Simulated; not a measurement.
**Nb2O5: compression at zero temperature**

An exercise on one series of results from a longer session: the logs are not shown, and one member is left open.

Computed with an electronic-structure code (DFT r2SCAN, scalar-relativistic, plane waves, PAW, unless a step's input says otherwise).

3 further runs of the same task are left out: 3 set aside as unsound or not needed.

## The system as given

The structure is monoclinic, space group C2/m (No. 12). The conventional cell has a = 12.895 Å, b = 3.824 Å, c = 3.983 Å, α = 90.00°, β = 90.70°, γ = 90.00°. Around Nb (site symmetry m) lie 6 O at 1.77 to 2.21 Å. Around O (site symmetry m) lie 2 Nb at 1.77 to 2.21 Å. O (site symmetry 2/m) is surrounded by 2 Nb at 1.90 Å. O (site symmetry m) has 3 Nb at 1.99 to 2.20 Å in its first shell of neighbours.

As a file:

```cif
data_structure
_symmetry_space_group_name_H-M 'P 1'
_symmetry_Int_Tables_number 1
_cell_length_a 6.7250
_cell_length_b 6.7250
_cell_length_c 3.9827
_cell_angle_alpha 90.674
_cell_angle_beta 90.674
_cell_angle_gamma 33.034
_cell_volume 98.18
loop_
_atom_site_label
_atom_site_type_symbol
_atom_site_fract_x
_atom_site_fract_y
_atom_site_fract_z
_atom_site_occupancy
Nb1 Nb 0.85365 0.85365 0.93349 1
Nb2 Nb 0.14635 0.14635 0.06651 1
O1 O 0.85121 0.85121 0.48794 1
O2 O 0.14879 0.14879 0.51206 1
O3 O 0.00000 0.00000 0.00000 1
O4 O 0.68479 0.68479 0.00397 1
O5 O 0.31521 0.31521 0.99603 1
```

It goes back to an entry of the Materials Project, which need not be the stable form.

This cell was relaxed beforehand with the same method: volume 14.03 Å³/atom, gap on the mesh 2.74 eV.

The first run:

Input file input.yaml:

```yaml
crystal:
  lattice:
    - [6.4888992543, -1.9242139707, 0.0077396219]
    - [6.4888992543, 1.9242139707, 0.0077396219]
    - [-0.0539318039, 0.0, 4.0079661141]
  atoms:
    - { symbol: Nb, position: [0.8536457125, 0.8536457125, 0.9334866509] }
    - { symbol: Nb, position: [0.1463542875, 0.1463542875, 0.0665133491] }
    - { symbol: O, position: [0.8512102737, 0.8512102737, 0.4879447918] }
    - { symbol: O, position: [0.1487897263, 0.1487897263, 0.5120552082] }
    - { symbol: O, position: [0.0, 0.0, 0.0] }
    - { symbol: O, position: [0.684790852, 0.684790852, 0.0039708324] }
    - { symbol: O, position: [0.315209148, 0.315209148, 0.9960291676] }
basis:
  ecutwfc: 500
kpoints:
  mp_grid: { grid: [6, 6, 6] }
hamiltonian:
  xc: r2scan
scf:
  occupations: { method: gaussian, width: 0.02 }
output:
  forces: true
  stress: true
  eigenvalues: true
relax:
  adjacent_minimum: "off"
  f_tol: 0.008
  max_steps: 50
  cell: { stress_tol: 0.08, p_target: -2.0 }
```

The run is started by

```bash
$ dft run input.yaml --threads 2 --pin off --max-ram 5120MiB --backend cpu --events-out ev --progress --plain --runs-dir out
```

Steps of the session up to this table: Target pressure -2 GPa; The gap over the whole zone at -2 GPa; Target pressure 2 GPa; Seeking the band edges at 2 GPa; Relaxing at 5 GPa; The gap over the whole zone at 5 GPa; 10 GPa; Band edges over the zone at 10 GPa; Relaxing at 20 GPa; Seeking the band edges at 20 GPa.

One of the session's tables, all rows but one given; the rest of the session is left out.

Lengths are those of the vectors of the cell that was run:

| P (GPa) | V (Å³/atom) | a (Å) | b (Å) | c (Å) | ΔH (eV/atom) |
| --- | --- | --- | --- | --- | --- |
| -2 | 14.22 | 6.744 | 6.744 | 4.012 | -0.176 |
| 0 | 14.03 | 6.725 | 6.725 | 3.983 | 0.000 |
| 2 | ? | ? | ? | ? | ? |
| 5 | 13.63 | 6.675 | 6.675 | 3.930 | 0.431 |
| 10 | 13.30 | 6.624 | 6.624 | 3.894 | 0.851 |
| 20 | 12.75 | 6.516 | 6.516 | 3.848 | 1.664 |

Estimate the missing values for P (GPa) = 2.

Worked estimate for «V (Å³/atom)». A straight line through the neighbours (0, 14.03) and (5, 13.63) gives 14.03 + (13.63 − 14.03) × (2 − 0) / (5 − 0) = 13.87; a parabola fitted to 4 rows on both sides gives 13.86.

The run gave: V (Å³/atom): 13.85; a (Å): 6.705; b (Å): 6.705; c (Å): 3.958; ΔH (eV/atom): 0.174. In «V (Å³/atom)» the line misses by +0.02 and the parabola by +0.01.

ΔH is E + PV over the energy at zero pressure; a, b and c are the vectors of the computed cell.

Caveats from the session: Other structures may take over in this range; these runs cannot find them.

Time and hardware: 11 of the runs behind this (inputs of 7 atoms) needed 18 to 79 s of wall time each (median 41 s), on 2 threads of Arm Neoverse V2 or virtual AMD Turin (Zen 5). For example: r2SCAN cell relaxation, 79 s. The hosts were shared, so the times are rough. The program was a development build.
